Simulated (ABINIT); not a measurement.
CaClF (Rorisite):

```
Ca Cl F
1.0
     3.89400    0.00000    0.00000
     0.00000    3.89400    0.00000
     0.00000    0.00000    6.81800
Ca Cl F
2 2 2
Cartesian
  0.0000 1.9470 5.4803
  1.9470 0.0000 1.3377
  0.0000 1.9470 2.4327
  1.9470 0.0000 4.3853
  1.9470 1.9470 0.0000
  0.0000 0.0000 0.0000
```

Base run:

* Program: ABINIT 10.8.3 (patched build)
* Functional: LDA
* Potentials or basis: JTH PAW PBE v2.0
* Cutoff: 816 eV
* k mesh: 7 × 7 × 4
* Occupations: fermi-dirac, width 0.05 eV
* Spin: no spin polarisation

Its results: band gap on the k mesh 5.39 eV, direct; pressure -5.9 GPa; largest force 0.321 eV/Å.

Q: The run is repeated on the same cell with these changes: functional from LDA to r2SCAN. What comes out?

A: Band gap on the k mesh 6.27 eV, direct; pressure -1.2 GPa; largest force 0.138 eV/Å.

r2SCAN gives the wider gap, since meta-GGAs in the generalised Kohn-Sham scheme recover part of the derivative discontinuity.

Caveats: the PAW data sets were made with another functional, which shifts forces and pressure a little.

Wall time of the runs with 6 atoms in the input: LDA band structure, 3.6 min; r2SCAN band structure, 9.5 min. They ran on 4 MPI ranks of Arm Neoverse V1. Launch command: `mpirun --bind-to none -np 4 abinit run.abi > log 2>&1`. This isn't a like-for-like benchmark. The hosts were shared with other jobs, which can slow a run.
